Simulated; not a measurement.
# Notes on CaPb3

```
CELL_PARAMETERS angstrom
4.93042 0.00000 0.00000
0.00000 4.93042 0.00000
0.00000 0.00000 4.93042
ATOMIC_POSITIONS crystal
Ca 0.00000 0.00000 0.00000
Pb 0.00000 0.50000 0.50000
Pb 0.50000 0.00000 0.50000
Pb 0.50000 0.50000 0.00000
```

Level: PBE, no spin polarisation; 420 eV; 5×5×5 Γ-centred mesh; cold occupations (width 0.0328 eV); the program, fixed geometry.

- Formation energy: -0.29 eV an atom against the elements' usual phases (free molecules for gases, crystals otherwise, with no correction for O₂ or N₂), so it is bound against them; other compounds may still compete. Relaxing would lower it.
- At the Fermi level: It is a metal, with about 2.6 states/eV a cell as the mean within 0.25 eV of the Fermi level, mostly Pb p (79 %).
- Charges: Bader charges in e: Ca +1.26, Pb -0.42. In the mean Ca gives up most and Pb takes most.
- Contacts: Ca–Pb at 3.49 Å: least valence density 0.08 e/Å³ and ELF 0.08 there. Pb–Pb at 3.49 Å: least valence density 0.13 e/Å³ and ELF 0.24 there. Both are smooth PAW fields, read partly inside the augmentation spheres.
- Stress: The pressure is 1.1 GPa (compression positive), so with the atoms held at these fractions the cell would first expand.

Origin: a database entry at a rescaled volume.

The run behind this (4 atoms in its input) took 12 s on one thread (processor not recorded). The program was a development build.
